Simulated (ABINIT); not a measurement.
# Li2O (Fm-3m) in ABINIT: notebook

The runs below take Li2O through band structure, equation of state, with LDA, AM05, BLYP.

Program: ABINIT 10.8.3 (patched build). These are calculated values, not measurements. Logs are shortened: lines on timing, memory, paths and dates and some standing lists are left out, and cuts for length are marked. The log counts tension as positive stress, the text compression.

## 1. Starting point

It takes space group Fm-3m (No. 225, cubic). Conventional cell: a = 4.654 Å, b = 4.654 Å, c = 4.654 Å, α = 90.00°, β = 90.00°, γ = 90.00°. O (site symmetry m-3m) has 8 Li at 2.02 Å as nearest neighbours. Li (site symmetry -43m) has 4 O at 2.02 Å as nearest neighbours.

The cell comes from a database or a generator and needn't be the stable form of this composition.

## 2. Band structure, LDA

File run.abi:

```
ndtset 2

pp_dirpath "./"
pseudos "O.hgh, Li.hgh"

acell 3*1.0 Angstrom
rprim
     0.0000000000     2.3268543819     2.3268543819
     2.3268543819     0.0000000000     2.3268543819
     2.3268543819     2.3268543819     0.0000000000
ntypat 2
znucl 8 3
natom 3
typat 1 2 2
xred
     0.0000000000     0.0000000000     0.0000000000
     0.2500000000     0.2500000000     0.2500000000
     0.7500000000     0.7500000000     0.7500000000

ecut 75.0

ixc 7

occopt 3
tsmear 0.05 eV

nstep 100

iomode 3
prtwf 0
prteig 0
prtebands 0
enunit 1
prtden1 1

kptopt1 1
ngkpt1 10 10 10
nshiftk1 1
shiftk1 0.0 0.0 0.0
nband1 8
tolvrs1 1.0e-10

iscf2 -2
getden2 1
nband2 14
nbdbuf2 4
tolwfr2 1.0e-11
kptopt2 -9
ndivsm2 6
prteig2 1
kptbounds2
     0.0000000000     0.0000000000     0.0000000000
     0.5000000000     0.0000000000     0.5000000000
     0.5000000000     0.2500000000     0.7500000000
     0.3750000000     0.3750000000     0.7500000000
     0.0000000000     0.0000000000     0.0000000000
     0.5000000000     0.5000000000     0.5000000000
     0.6250000000     0.2500000000     0.6250000000
     0.5000000000     0.2500000000     0.7500000000
     0.5000000000     0.5000000000     0.5000000000
     0.3750000000     0.3750000000     0.7500000000
```

Potentials or basis: HGH LDA.

Run with:

```bash
abinit run.abi > log 2>&1
```

run.abo:

```text
.Version 10.8.3 of ABINIT
 DATASET    1 : space group Fm -3 m (#225); Bravais cF (face-center cubic)
================================================================================
 Values of the parameters that define the memory need for DATASET  1.
     intxc =       0    ionmov =       0      iscf =       7    lmnmax =       2
     lnmax =       2     mgfft =      50  mpssoang =       2    mqgrid =    3001
     natom =       3  nloc_mem =       1    nspden =       1   nspinor =       1
    nsppol =       1      nsym =      48    n1xccc =       0    ntypat =       2
    occopt =       3   xclevel =       1
       mpw =        5298          nfft =      125000          nkpt =          47
================================================================================
================================================================================

 DATASET    2 : space group Fm -3 m (#225); Bravais cF (face-center cubic)
================================================================================
 Values of the parameters that define the memory need for DATASET  2.
     intxc =       0    ionmov =       0      iscf =      -2    lmnmax =       2
     lnmax =       2     mgfft =      50  mpssoang =       2    mqgrid =    3001
     natom =       3  nloc_mem =       1    nspden =       1   nspinor =       1
    nsppol =       1      nsym =      48    n1xccc =       0    ntypat =       2
    occopt =       3   xclevel =       1
       mpw =        5303          nfft =      125000          nkpt =         103
================================================================================
================================================================================

--------------------------------------------------------------------------------
------------- Echo of variables that govern the present computation ------------
--------------------------------------------------------------------------------
 -outvars: echo values of preprocessed input variables --------
            acell      1.8897261259E+00  1.8897261259E+00  1.8897261259E+00 Bohr
              amu      1.59994000E+01  6.94100000E+00
             ecut      7.50000000E+01 Hartree
           enunit           1
           getden1          0
           getden2          1
             iscf1          7
             iscf2         -2
                       outvar_i_n : Printing only first  50 k-points.
              ixc           7
           jdtset        1    2
                       outvar_i_n : Printing only first  50 k-points.
           kptopt1          1
           kptopt2         -9
         kptrlatt       10    0    0      0   10    0      0    0   10
          kptrlen1     6.21846323E+01
          kptrlen2     3.00000000E+01
            natom           3
            nband1          8
            nband2         14
           nbdbuf1          0
           nbdbuf2          4
           ndtset           2
           ndivsm1          0
           ndivsm2          6
            ngfft          50      50      50
             nkpt1         47
             nkpt2        103
            nstep         100
             nsym          48
           ntypat           2
           occopt           3
        prtebands           0
           prteig1          0
           prteig2          1
            prtwf           0
            rprim      0.0000000000E+00  2.3268543819E+00  2.3268543819E+00
                       2.3268543819E+00  0.0000000000E+00  2.3268543819E+00
                       2.3268543819E+00  2.3268543819E+00  0.0000000000E+00
           shiftk1     0.00000000E+00  0.00000000E+00  0.00000000E+00
           shiftk2     5.00000000E-01  5.00000000E-01  5.00000000E-01
          spgroup         225
           tolvrs1     1.00000000E-10
           tolvrs2     0.00000000E+00
           tolwfr1     0.00000000E+00
           tolwfr2     1.00000000E-11
           tsmear      1.83746611E-03 Hartree
            typat      1  2  2
[... 223 lines left out ...]
  4.43E-12  7.80E-12  5.45E-13  9.00E-12  5.10E-12  2.11E-04
 -4.5808E-01  1.0142E-01  1.0142E-01  1.0142E-01  2.8427E-01  5.0913E-01
  5.0913E-01  5.0913E-01  7.7926E-01  7.7926E-01  7.7926E-01  8.7251E-01
  8.7251E-01  1.0917E+00
 Non-SCF case, kpt    2 (  0.02941  0.00000  0.02941), residuals and eigenvalues=
  3.63E-12  1.41E-12  3.01E-12  3.74E-12  2.09E-12  2.61E-12  9.11E-12  7.60E-12
  4.37E-12  6.83E-12  8.30E-12  3.58E-12  3.61E-12  1.21E-04
 -4.5796E-01  1.0043E-01  1.0088E-01  1.0088E-01  2.8550E-01  5.0950E-01
  5.0950E-01  5.1006E-01  7.6503E-01  7.8131E-01  7.8131E-01  8.7339E-01
  8.8711E-01  1.0776E+00
 Non-SCF case, kpt    3 (  0.05882  0.00000  0.05882), residuals and eigenvalues=
  8.68E-12  1.31E-12  4.21E-12  1.34E-12  5.20E-12  7.66E-13  3.73E-12  2.28E-12
[... 590 lines left out ...]
  5.6263E-01  5.9483E-01  6.9922E-01  7.5376E-01  9.0845E-01  9.6674E-01
  1.0137E+00  1.0660E+00
 Non-SCF case, kpt  102 (  0.38750  0.38750  0.72500), residuals and eigenvalues=
  9.18E-12  2.40E-12  2.75E-12  6.15E-13  8.79E-12  7.57E-12  1.19E-12  9.63E-12
  9.69E-12  8.16E-12  8.43E-12  3.80E-12  2.62E-11  6.56E-09
 -4.4503E-01  2.0171E-02  4.4609E-02  6.1023E-02  3.4272E-01  4.9483E-01
  5.6567E-01  6.0035E-01  6.9420E-01  7.6774E-01  9.0089E-01  9.6188E-01
  1.0197E+00  1.0733E+00
 Non-SCF case, kpt  103 (  0.37500  0.37500  0.75000), residuals and eigenvalues=
  4.86E-12  4.59E-13  8.54E-12  8.60E-12  3.33E-12  1.71E-12  1.47E-12  1.15E-12
  6.25E-12  2.20E-12  2.39E-11  7.36E-11  6.88E-08  1.32E-06
 -4.4490E-01  2.3550E-02  4.2642E-02  5.8659E-02  3.3303E-01  5.0465E-01
  5.6715E-01  6.0409E-01  6.8805E-01  7.8412E-01  8.9159E-01  9.5639E-01
  1.0267E+00  1.0795E+00

--- !ResultsGS
iteration_state: {dtset: 2, }
comment   : Summary of ground state results
lattice_vectors:
- [  0.0000000,   4.3971175,   4.3971175, ]
- [  4.3971175,   0.0000000,   4.3971175, ]
- [  4.3971175,   4.3971175,   0.0000000, ]
lattice_lengths: [   6.21846,    6.21846,    6.21846, ]
lattice_angles: [ 60.000,  60.000,  60.000, ] # degrees, (23, 13, 12)
lattice_volume:   1.7003339E+02
convergence: {deltae:  0.000E+00, res2:  0.000E+00, residm:  9.974E-12, diffor:  0.000E+00, }
etotal    :  -1.66781442E+01
entropy   :   0.00000000E+00
fermie    :   1.54498238E-01
cartesian_stress_tensor: null
pressure_GPa: null
xred      :
- [  0.0000E+00,   0.0000E+00,   0.0000E+00,  O]
- [  2.5000E-01,   2.5000E-01,   2.5000E-01, Li]
- [  7.5000E-01,   7.5000E-01,   7.5000E-01, Li]
cartesian_forces: null
force_length_stats: {min: null, max: null, mean: null, }
...

 Integrated electronic density in atomic spheres:
 ------------------------------------------------
 Atom  Sphere_radius  Integrated_density
    1        2.00000          6.12013339
    2        2.00000          0.45271551
    3        2.00000          0.45271551
================================================================================

 ----iterations are completed or convergence reached----

 Mean square residual over all n,k,spin=   37.188E-13; max=  99.741E-13
 reduced coordinates (array xred) for    3 atoms
       0.000000000000      0.000000000000      0.000000000000
       0.250000000000      0.250000000000      0.250000000000
       0.750000000000      0.750000000000      0.750000000000

 cartesian coordinates (angstrom) at end:
    1      0.00000000000000     0.00000000000000     0.00000000000000
    2      1.16342719095000     1.16342719095000     1.16342719095000
    3      3.49028157285000     3.49028157285000     3.49028157285000
 length scales=  1.889726125908  1.889726125908  1.889726125908 bohr
              =  1.000000000000  1.000000000000  1.000000000000 angstroms
 Eigenvalues (   eV  ) for nkpt= 103  k points:
 kpt#   1, nband= 14, wtk=  1.00000, kpt=  0.0000  0.0000  0.0000 (reduced coord)
 -12.46488    2.75975    2.75975    2.75975    7.73540   13.85406   13.85406   13.85406
  21.20476   21.20476   21.20476   23.74225   23.74225   29.70551
 kpt#   2, nband= 14, wtk=  1.00000, kpt=  0.0294  0.0000  0.0294 (reduced coord)
 -12.46179    2.73276    2.74516    2.74516    7.76882   13.86414   13.86414   13.87940
  20.81752   21.26051   21.26051   23.76614   24.13954   29.32198
 kpt#   3, nband= 14, wtk=  1.00000, kpt=  0.0588  0.0000  0.0588 (reduced coord)
 -12.45308    2.65362    2.70198    2.70198    7.86304   13.89452   13.89452   13.95504
  20.03439   21.42604   21.42604   23.83784   24.91113   29.08763
 kpt#   4, nband= 14, wtk=  1.00000, kpt=  0.0882  0.0000  0.0882 (reduced coord)
 -12.43884    2.53235    2.63283    2.63283    8.00322   13.94554   13.94554   14.07987
  19.18871   21.69619   21.69619   23.95732   25.57722   29.18086
 kpt#   5, nband= 14, wtk=  1.00000, kpt=  0.1176  0.0000  0.1176 (reduced coord)
 -12.42028    2.38175    2.53912    2.53912    8.16757   14.01729   14.01729   14.25199
  18.38651   22.06242   22.06242   24.12459   25.84918   29.43165
 kpt#   6, nband= 14, wtk=  1.00000, kpt=  0.1471  0.0000  0.1471 (reduced coord)
 -12.39669    2.21577    2.42781    2.42781    8.33214   14.10977   14.10977   14.46862
[... 278 lines left out ...]
 -12.13522    0.21527    1.61732    1.91639   10.25209   12.69184   15.02062   15.73020
  19.24929   19.99082   24.92798   26.46658   27.40743   28.55845
 kpt# 100, nband= 14, wtk=  1.00000, kpt=  0.4125  0.4125  0.6750 (reduced coord)
 -12.12513    0.32385    1.45943    1.82477    9.92875   12.93473   15.18386   15.98361
  19.14287   20.20961   24.86143   26.40128   27.46703   28.78798
 kpt# 101, nband= 14, wtk=  1.00000, kpt=  0.4000  0.4000  0.7000 (reduced coord)
 -12.11637    0.43816    1.31987    1.73800    9.61749   13.19540   15.31006   16.18612
  19.02661   20.51094   24.72015   26.30633   27.58284   29.00719
 kpt# 102, nband= 14, wtk=  1.00000, kpt=  0.3875  0.3875  0.7250 (reduced coord)
 -12.10986    0.54888    1.21386    1.66052    9.32597   13.46498   15.39274   16.33639
  18.89005   20.89132   24.51434   26.17420   27.74689   29.20634
 kpt# 103, nband= 14, wtk=  1.00000, kpt=  0.3750  0.3750  0.7500 (reduced coord)
 -12.10639    0.64084    1.16035    1.59620    9.06213   13.73217   15.43284   16.43809
  18.72268   21.33696   24.26150   26.02458   27.93842   29.37407

== END DATASET(S) ==============================================================
================================================================================

 -outvars: echo values of variables after computation  --------
            acell      1.8897261259E+00  1.8897261259E+00  1.8897261259E+00 Bohr
           etotal1    -1.6678144235E+01
            fcart1    -0.0000000000E+00 -0.0000000000E+00 -0.0000000000E+00
                      -0.0000000000E+00 -0.0000000000E+00 -0.0000000000E+00
                      -0.0000000000E+00 -0.0000000000E+00 -0.0000000000E+00
            rprim      0.0000000000E+00  2.3268543819E+00  2.3268543819E+00
                       2.3268543819E+00  0.0000000000E+00  2.3268543819E+00
                       2.3268543819E+00  2.3268543819E+00  0.0000000000E+00
           strten1     5.9884260189E-04  5.9884260189E-04  5.9884260189E-04
                       0.0000000000E+00  0.0000000000E+00  0.0000000000E+00
           xangst      0.0000000000E+00  0.0000000000E+00  0.0000000000E+00
                       1.1634271910E+00  1.1634271910E+00  1.1634271910E+00
                       3.4902815728E+00  3.4902815728E+00  3.4902815728E+00
             xred      0.0000000000E+00  0.0000000000E+00  0.0000000000E+00
                       2.5000000000E-01  2.5000000000E-01  2.5000000000E-01
                       7.5000000000E-01  7.5000000000E-01  7.5000000000E-01
 Calculation completed.
```

It took 2.2 min on 1 thread of Arm Neoverse V1, shared host; peak memory 0.19 GiB.

What came out:

```yaml
Free_energy: -453.8354 eV
Band_gap_on_the_k_mesh: 4.71 eV, indirect (least direct gap 4.98 eV)
Valence_electrons_inside_the_program's_atomic_spheres: O 6.12; Li 0.45
```

Levels at the corners of the path, in eV from the valence-band top:
```csv
point,band 2,band 3,band 4,band 5,band 6,band 7
Γ,0.00,0.00,0.00,4.98,11.09,11.09
X,-1.69,-1.47,-1.47,4.71,12.85,12.85
W,-1.92,-1.58,-1.58,7.00,9.75,13.45
K,-2.12,-1.60,-1.16,6.30,10.97,12.67
Γ,0.00,0.00,0.00,4.98,11.09,11.09
L,-2.88,-0.49,-0.49,8.96,9.18,11.46
U,-2.12,-1.60,-1.16,6.30,10.97,12.67
W,-1.92,-1.58,-1.58,7.00,9.75,13.45
L,-2.88,-0.49,-0.49,8.96,9.18,11.46
K,-2.12,-1.60,-1.16,6.30,10.97,12.67
```

Caveat: the cutoff is too short for stress, so the log's stress isn't used; HGH potentials are hard and often keep d shells in the core, so these values are rough.

## 3. Equation of state, AM05

File run.abi:

```
ndtset 7
getwfk -1
scalecart1 3*0.9795861087
scalecart2 3*0.9864848297
scalecart3 3*0.9932883884
scalecart4 3*1.0000000000
scalecart5 3*1.0066227096
scalecart6 3*1.0131594038
scalecart7 3*1.0196128224

pp_dirpath "./"
pseudos "O.GGA_PBE-JTH.xml, Li.GGA_PBE-JTH.xml"

acell 3*1.0 Angstrom
rprim
     0.0000000000     2.3268543819     2.3268543819
     2.3268543819     0.0000000000     2.3268543819
     2.3268543819     2.3268543819     0.0000000000
ntypat 2
znucl 8 3
natom 3
typat 1 2 2
xred
     0.0000000000     0.0000000000     0.0000000000
     0.2500000000     0.2500000000     0.2500000000
     0.7500000000     0.7500000000     0.7500000000

ecut 23.0
pawecutdg 45.0

kptopt 1
ngkpt 10 10 10
nshiftk 1
shiftk 0.0 0.0 0.0

ixc -120135

nband 10
occopt 3
tsmear 0.00183747

nstep 100
tolvrs 1.0e-9

iomode 3
prtwf 1
prtden 0
prteig 0
prtebands 0
enunit 2
```

Potentials or basis: JTH PAW PBE v2.0.

Run with:

```bash
abinit run.abi > log 2>&1
```

Run time: 2 min. Hardware: 1 thread of Arm Neoverse V1, shared host; peak memory 0.13 GiB.

Results (log left out):

| Item | Value |
| --- | --- |
| Equilibrium volume | 8.15 Å³/atom |
| Bulk modulus | 80 GPa |
| Pressure derivative of the bulk modulus | 4.1 (rough: it moves with the points fitted) |

Energy against volume, from the lowest point:
| volume (Å³/atom) | energy (meV/atom) |
| --- | --- |
| 7.895 | 1.96 |
| 8.063 | 0.08 |
| 8.231 | 0.00 |
| 8.399 | 1.60 |
| 8.567 | 4.65 |
| 8.735 | 9.13 |
| 8.903 | 14.73 |

Caveat: pressures at fixed basis lie under the slope of the energies; the PAW data sets were made with another functional, which shifts forces and pressure a little.

## 4. Equation of state, BLYP

File run.abi:

```
# Datasets: one volume each
ndtset 7
getwfk -1
scalecart1 3*0.9795861087
scalecart2 3*0.9864848297
scalecart3 3*0.9932883884
scalecart4 3*1.0000000000
scalecart5 3*1.0066227096
scalecart6 3*1.0131594038
scalecart7 3*1.0196128224

# Pseudopotentials
pp_dirpath "./"
pseudos "O.GGA_PBE-JTH.xml, Li.GGA_PBE-JTH.xml"

# Structure
acell 3.2906690246 3.2906690246 3.2906690246 Angstrom
rprim
     0.0000000000     0.7071067812     0.7071067812
     0.7071067812     0.0000000000     0.7071067812
     0.7071067812     0.7071067812     0.0000000000
ntypat 2
znucl 8 3
natom 3
typat 1 2 2
xred
     0.0000000000     0.0000000000     0.0000000000
     0.2500000000     0.2500000000     0.2500000000
     0.7500000000     0.7500000000     0.7500000000

# Plane-wave basis
ecut 23.0
pawecutdg 45.0

# k points
kptopt 1
ngkpt 10 10 10
nshiftk 1
shiftk 0.0 0.0 0.0

# Exchange and correlation
ixc -106131

# Bands and occupations
nband 10
occopt 3
tsmear 0.00183747

# SCF cycle
nstep 100
tolvrs 1.0e-9

# Output
iomode 3
prtwf 1
prtden 0
prteig 0
prtebands 0
enunit 1
```

Run with:

```bash
abinit run.abi > log 2>&1
```

Run time: 1.9 min. Hardware: 1 thread of Arm Neoverse V1, shared host; peak memory 0.13 GiB.

Results (log left out):

```yaml
Equilibrium_volume: 8.39 Å³/atom
Bulk_modulus: 79 GPa
Pressure_derivative_of_the_bulk_modulus: "4.0 (rough: it moves with the points fitted)"
```

Energy against volume, from the lowest point:
```tsv
volume (Å³/atom)	energy (meV/atom)
7.895	7.99
8.063	3.40
8.231	0.78
8.399	0.00
8.567	0.84
8.735	3.23
8.903	6.88
```

Caveat: pressures at fixed basis lie under the slope of the energies; the PAW data sets were made with another functional, which shifts forces and pressure a little.
